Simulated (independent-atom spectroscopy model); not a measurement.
**Core-loss edges of RbHO**

Material: RbHO, density 3.646 g/cm³ (from a DFT-relaxed cell). Calculated core-loss signals from Born partial cross sections, each subshell integrated from its own tabulated edge; fine structure, white lines and giant resonances are missing. Listed are K, p, d and f edges from 35 to 3200 eV; where a pair is split by more than 0.35 of the window only the lower edge is given, and overlap of windows is ignored.

Conditions: 300 keV beam, collection semi-angle 20 mrad, window 100 eV.

```
edge (eV)  assignment  relative intensity  cross section (b)
      112     Rb M4,5               100.0              62700
      239     Rb M2,3                10.7               6720
      532         O K                 2.6               1610
     1804       Rb L3                0.38                238
```

Problem. How do the shares of the listed intensity compare with the atomic fractions?

Solution. Rb: 97.7 % of the intensity, 33.3 % of the atoms; O: 2.3 % of the intensity, 33.3 % of the atoms. Partial cross sections fall steeply with edge energy. No peak is listed for H (not excited, outside the range or under the cut).
